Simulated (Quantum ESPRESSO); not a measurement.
The system is K2S.

```
CELL_PARAMETERS angstrom
0.00000 3.70694 3.70694
3.70694 0.00000 3.70694
3.70694 3.70694 0.00000
ATOMIC_POSITIONS crystal
K 0.25000 0.25000 0.25000
K 0.75000 0.75000 0.75000
S 0.00000 0.00000 0.00000
```

The cell is a database's computed one.

Base run:

| Property | Result |
| --- | --- |
| Program | Quantum ESPRESSO 7.5 |
| Functional | AM05 |
| Potentials or basis | PseudoDojo 0.4.1 SR PBE standard |
| Cutoff | 1007 eV |
| Density cutoff | 4027 eV |
| k mesh | 4 × 4 × 4, shifted |
| Occupations | fermi-dirac, width 0.05 eV |
| Spin | no spin polarisation |

Its results: pressure 0.0 GPa; electronic dielectric tensor (diagonal) 3.08.

Question: The run is repeated on the same cell with these changes: functional from AM05 to WC. What comes out?

Answer: Pressure -0.5 GPa; electronic dielectric tensor (diagonal) 3.14.

Caveats: the potentials were made for another functional, which shifts forces and pressure.

Cost: of two timed runs behind this (inputs of 3 atoms), the shorter needed 5.8 min of wall time and the longer 6 min, on one thread of Intel Xeon Platinum 8375C (Ice Lake). The hosts were shared with other jobs.
